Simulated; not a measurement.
The cell is COD entry 1509386, as deposited and not checked against the literature; nothing was relaxed. The listed cell was then made from it by scaling, straining or moving an atom.

An input for AgI: DFT, PBEsol, PAW with the program's default frozen-core files, scalar-relativistic. The PAW files were made with PBE; their cores are remade for this functional.

Command: `dft run input.yaml --threads 1 --pin off --max-ram 3072MiB --backend cpu --events-out ev --progress --plain --runs-dir out` The run took 3.7 s on 1 thread of Intel(R) Xeon(R) 6975P-C (Granite Rapids), on a shared host, peak memory 0.48 GiB.

```yaml
crystal:
  lattice:
    - [0.0, 3.0335, 3.09417]
    - [3.0335, 0.0, 3.09417]
    - [3.0335, 3.0335, 0.0]
  atoms:
    - { symbol: Ag, position: [0.0, 0.0, 0.0] }
    - { symbol: I, position: [0.5, 0.5, 0.5] }
kpoints:
  mp_grid: { grid: [8, 8, 8] }
scf:
  occupations: { method: fermi_dirac, width: 0.01 }
hamiltonian:
  xc: pbesol
  pseudopotentials: { kind: paw }
output:
  forces: true
  stress: true
  eigenvalues: true
  efg: { contact_densities: true }
```

Set-up and iterations as logged by the program (the results part is left out, to be predicted):

```
Engine: dft
Pseudopotentials: kind: paw
Pseudopotential: Ag, paw, valence charge 19, recommended cutoff 420 eV (normal)
Pseudopotential: I, paw, valence charge 17, recommended cutoff 420 eV (normal)
Functional definition: PBEsol
  exchange = pbesol_x
  correlation = pbesol_c
Crystal: 2 atoms, lattice volume = 56.946 Å³
Basis set: ecut = 420 eV, 1107 PW (Γ), exchange–correlation on 60×60×60 points (8 copies of the dense FFT grid, shifted against one another)
Bands: 22, of which v1, the nominal top of the filled ones, is band 18 counted from 1 (17 counted from 0)
Symmetry: 16 space group operations
Space group: I4/mmm (ITA 139), of the structure as read, at distance tolerance 3.8e-5 Å
k-points: 59 of 512
Non-local potential: Ag, projectors of the file, l = 0: 3, l = 1: 2, l = 2: 2, l = 3: 1
Non-local potential: I, projectors of the file, l = 0: 2, l = 1: 2, l = 2: 2, l = 3: 2
PAW form: soft (Blöchl's): semilocal exchange-correlation on the pseudo side does not see the compensation charge
PAW frozen core: Ag, regenerated for the run's functional, and the local potential with it (the file was generated under x = pbe(κ = 0.804, μ = 0.2195149727645171), c = pbe(β = 0.06672455060314922))
PAW frozen core: I, regenerated for the run's functional, and the local potential with it (the file was generated under x = pbe(κ = 0.804, μ = 0.2195149727645171), c = pbe(β = 0.06672455060314922))
PAW one-centre angular grid: Ag, 590 points (default); XC on 64 Gauss nodes
PAW one-centre angular grid: I, 590 points (default); XC on 64 Gauss nodes
Initial density: superposition of atomic densities (neutral atoms: chi_scale 0, normalization atom), corrected by the library's trained network
Initial wavefunctions: pseudopotential atomic-orbital guess
Functional: x = pbesol(κ = 0.804, μ = 0.12345679012345678), c = pbesol(β = 0.046)
SCF iter   1: F=—  HF=-14954.797863 eV  |F-HF|=—  |Δ(HF+E_count)|=         —  Δρ=5.30e-3  dr2=1.66e-2  ethr=1.77e-3  ⟨swp⟩=6.1  Hψ=6236  notcnv=0
SCF iter   2: F=—  HF=-14954.792597 eV  |F-HF|=—  |Δ(HF+E_count)|=   5.27e-3  Δρ=2.16e-3  dr2=1.91e-3  ethr=4.60e-5  ⟨swp⟩=3.0  Hψ=3222  notcnv=0
SCF iter   3: F=—  HF=-14954.792160 eV  |F-HF|=—  |Δ(HF+E_count)|=   4.37e-4  Δρ=7.66e-4  dr2=2.53e-4  ethr=5.30e-6  ⟨swp⟩=2.8  Hψ=2643  notcnv=0
SCF iter   4: F=—  HF=-14954.792143 eV  |F-HF|=—  |Δ(HF+E_count)|=   1.76e-5  Δρ=3.25e-4  dr2=3.09e-5  ethr=7.04e-7  ⟨swp⟩=2.0  Hψ=1658  notcnv=0
SCF iter   5: F=—  HF=-14954.792156 eV  |F-HF|=—  |Δ(HF+E_count)|=   1.33e-5  Δρ=4.03e-5  dr2=4.99e-7  ethr=8.59e-8  ⟨swp⟩=2.3  Hψ=1859  notcnv=0
SCF iter   6: F=-14954.792156 eV  HF=-14954.792156 eV  |F-HF|=7.89e-10  |Δ(HF+E_count)|=   3.60e-7  Δρ=4.74e-6  dr2=8.07e-9  ethr=2.78e-10  ⟨swp⟩=6.5  Hψ=5571  notcnv=0
```

**Question.** What pressure will this run report?

**Answer.** -2.37 GPa (positive in compression).
